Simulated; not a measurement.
## Band structure of CaSi2

```yaml
crystal:
  lattice:
    - [3.85000, 0.00000, 0.00000]
    - [-1.92500, 3.33420, 0.00000]
    - [0.00000, 0.00000, 5.20000]
  atoms:
    - { symbol: Ca, position: [0.00000, 0.00000, 0.00000] }
    - { symbol: Si, position: [0.33333, 0.66667, 0.40000] }
    - { symbol: Si, position: [0.66667, 0.33333, 0.60000] }
```

Atom numbers follow the list: Ca1, Si2, Si3.

The cell is COD entry 1536814, as deposited and not checked against the literature; nothing was relaxed.

All numbers below come from DFT, PBE, all-electron LAPW, scalar-relativistic.

The runs use a Γ-centred 11×11×7 k mesh, Fermi–Dirac smearing of 0.08 eV, basis error target 0.5 meV/atom, no spin polarisation.

Points in fractions of the reciprocal vectors of this cell: Γ (0, 0, 0), M (0.5, 0, 0), K (0.333, 0.333, 0), A (0, 0, 0.5), L (0.5, 0, 0.5), H (0.333, 0.333, 0.5). The path joins them by straight lines in the order Γ–M–K–Γ–A–L–H–A–L; legs that retrace an earlier one aren't tabulated. Energies are in eV from the Fermi level.

Metal or insulator at this level of theory?

No gap opens: metallic or semimetallic.

Tabulate bands 17 to 22, counted from the lowest band of the run, along the path.


| k (1/Å) | point | band 17 | band 18 | band 19 | band 20 | band 21 | band 22 |
| --- | --- | --- | --- | --- | --- | --- | --- |
| 0.00 | Γ | -4.75 | -2.70 | -1.14 | -1.14 | 1.73 | 2.31 |
| 0.13 |  | -4.75 | -2.63 | -1.61 | -1.24 | 1.81 | 2.14 |
| 0.27 |  | -4.77 | -2.51 | -2.42 | -1.50 | 1.20 | 2.20 |
| 0.40 |  | -4.96 | -3.30 | -2.11 | -1.81 | 0.67 | 1.91 |
| 0.54 |  | -5.56 | -3.62 | -2.09 | -1.76 | 0.31 | 1.26 |
| 0.67 |  | -6.41 | -3.60 | -2.31 | -1.47 | 0.14 | 0.72 |
| 0.81 |  | -7.23 | -3.49 | -2.45 | -1.32 | -0.03 | 0.60 |
| 0.94 | M | -7.66 | -3.45 | -2.50 | -1.28 | -0.16 | 0.71 |
| 1.02 |  | -7.65 | -3.47 | -2.65 | -1.31 | 0.01 | 0.80 |
| 1.10 |  | -7.64 | -3.59 | -2.91 | -1.40 | 0.32 | 1.13 |
| 1.18 |  | -7.62 | -3.94 | -2.98 | -1.55 | 0.55 | 1.14 |
| 1.25 |  | -7.63 | -4.36 | -2.91 | -1.73 | 0.73 | 1.11 |
| 1.33 |  | -7.68 | -4.72 | -2.77 | -1.94 | 0.89 | 1.08 |
| 1.41 |  | -7.82 | -4.95 | -2.59 | -2.16 | 1.01 | 1.06 |
| 1.49 | K | -8.05 | -5.03 | -2.38 | -2.38 | 1.06 | 1.06 |
| 1.64 |  | -7.42 | -4.78 | -2.81 | -1.92 | 0.87 | 1.11 |
| 1.80 |  | -6.67 | -4.18 | -3.18 | -1.55 | 0.60 | 1.24 |
| 1.95 |  | -5.84 | -3.42 | -3.41 | -1.58 | 0.73 | 1.45 |
| 2.11 |  | -5.11 | -3.35 | -2.56 | -1.94 | 1.13 | 1.71 |
| 2.26 |  | -4.79 | -2.71 | -2.34 | -1.79 | 1.38 | 1.98 |
| 2.42 |  | -4.75 | -2.61 | -1.72 | -1.29 | 1.81 | 2.11 |
| 2.57 | Γ | -4.75 | -2.70 | -1.14 | -1.14 | 1.73 | 2.31 |
| 2.66 |  | -4.90 | -2.51 | -1.13 | -1.13 | 1.73 | 2.14 |
| 2.75 |  | -5.23 | -2.06 | -1.09 | -1.09 | 1.75 | 1.85 |
| 2.83 |  | -5.59 | -1.48 | -1.03 | -1.03 | 1.56 | 1.56 |
| 2.92 |  | -5.93 | -0.96 | -0.96 | -0.85 | 1.32 | 1.32 |
| 3.01 |  | -6.19 | -0.89 | -0.89 | -0.20 | 1.13 | 1.13 |
| 3.09 |  | -6.36 | -0.84 | -0.84 | 0.44 | 1.00 | 1.00 |
| 3.18 | A | -6.42 | -0.82 | -0.82 | 0.96 | 0.96 | 1.01 |
| 3.31 |  | -6.36 | -1.43 | -1.02 | 0.47 | 1.16 | 1.19 |
| 3.45 |  | -6.19 | -2.53 | -1.43 | -0.08 | 1.35 | 1.56 |
| 3.58 |  | -5.94 | -3.62 | -1.85 | -0.66 | 1.33 | 1.59 |
| 3.72 |  | -5.84 | -4.39 | -2.21 | -1.26 | 1.07 | 1.75 |
| 3.85 |  | -6.32 | -4.39 | -2.47 | -1.87 | 0.86 | 1.65 |
| 3.99 |  | -7.01 | -3.94 | -2.64 | -2.48 | 0.73 | 1.44 |
| 4.12 | L | -7.36 | -3.59 | -2.87 | -2.69 | 0.68 | 1.35 |
| 4.20 |  | -7.37 | -3.60 | -2.86 | -2.80 | 0.86 | 1.32 |
| 4.28 |  | -7.38 | -3.65 | -3.04 | -2.81 | 1.20 | 1.30 |
| 4.35 |  | -7.41 | -3.83 | -3.19 | -2.75 | 1.00 | 1.85 |
| 4.43 |  | -7.48 | -4.13 | -3.18 | -2.69 | 0.72 | 2.12 |
| 4.51 |  | -7.60 | -4.40 | -3.09 | -2.65 | 0.45 | 2.19 |
| 4.59 |  | -7.79 | -4.57 | -2.96 | -2.68 | 0.25 | 2.27 |
| 4.66 | H | -8.04 | -4.63 | -2.81 | -2.81 | 0.18 | 2.36 |
| 4.82 |  | -7.40 | -4.44 | -3.31 | -2.41 | 0.43 | 2.22 |
| 4.98 |  | -6.64 | -3.96 | -3.93 | -1.91 | 0.99 | 2.17 |
| 5.13 |  | -5.95 | -4.32 | -3.31 | -1.34 | 1.50 | 2.03 |
| 5.29 |  | -5.84 | -3.88 | -2.56 | -0.72 | 1.56 | 1.69 |
| 5.44 |  | -6.11 | -2.80 | -1.78 | -0.11 | 1.31 | 1.44 |
| 5.60 |  | -6.34 | -1.57 | -1.11 | 0.43 | 1.10 | 1.23 |
| 5.75 | A | -6.42 | -0.82 | -0.82 | 0.96 | 0.96 | 1.01 |

The run behind this (3 atoms in its input) took 20 s of wall time on one thread of AMD EPYC 9R14 (Zen 4). Command: `dft run input.yaml --threads 1 --pin off --max-ram 3072MiB --backend cpu --events-out ev --progress --plain --runs-dir out`. The host was shared, so the time is rough. The program was a development build.
